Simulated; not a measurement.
**SrSi2: convergence with smearing width**

Input of the first run (smearing width 0.3 eV); the others differ in this setting and in those tied to it:

input.yaml

```yaml
crystal:
  lattice:
    - [-2.2145, 2.2145, 6.921]
    - [2.2145, -2.2145, 6.921]
    - [2.2145, 2.2145, -6.921]
  atoms:
    - { symbol: Sr, position: [-0.004064, -0.001765, -0.008928] }
    - { symbol: Sr, position: [0.741442, 0.242757, 0.48504] }
    - { symbol: Si, position: [0.583378, 0.589727, 0.003743] }
    - { symbol: Si, position: [0.338705, 0.834718, 0.503432] }
    - { symbol: Si, position: [0.169933, 0.667196, 0.496354] }
    - { symbol: Si, position: [0.4243, 0.423416, 0.014327] }
hamiltonian:
  xc: pbe
  pseudopotentials: { kind: paw }
kpoints:
  mp_grid: { grid: [5, 5, 6] }
scf:
  occupations: { method: gaussian, width: 0.3 }
output:
  forces: true
  stress: true
  eigenvalues: true
```

Potentials or basis: built-in PAW.

Run with:

```console
$ dft run input.yaml --threads 2 --pin off --max-ram 5632MiB --backend cpu --events-out ev --progress --plain --runs-dir out
```

The cell isn't the ideal one: atoms moved at random, drawn with an rms of 0.05 Å.

Hardware: 2 threads of Arm Neoverse V2, on a shared host.

Q: The values tried are 0.3 eV, 0.2 eV, 0.15 eV, 0.1 eV, 0.05 eV, 0.025 eV, 0.01 eV, 0.005 eV, loosest first. From which on does the largest force stay within 0.005 eV/Å of the tightest run that finished?

A: From 0.1 eV on.

```csv
smearing width,"energy less the tightest run, at zero smearing (meV/atom)",pressure (GPa),largest force (eV/Å),SCF cycles,CPU time (s),peak memory (GiB)
0.3 eV,0.36,1.01,0.648,6,18,0.45
0.2 eV,0.14,1.00,0.646,6,18,0.45
0.15 eV,0.08,1.00,0.643,6,18,0.45
0.1 eV,0.03,0.99,0.638,6,18,0.45
0.05 eV,-0.02,0.97,0.631,6,18,0.45
0.025 eV,-0.02,0.97,0.630,6,19,0.45
0.01 eV,0.00,0.97,0.632,6,19,0.45
0.005 eV,0.00,0.97,0.634,6,18,0.45
```

Against the tightest run, the energy stays within 1 meV/atom from 0.3 eV on; the pressure stays within 0.1 GPa from 0.3 eV on. Narrower smearing needs a denser k mesh, so at a fixed mesh the narrowest width isn't the most accurate. The tightest run that finished is the yardstick and may itself not be fully converged.
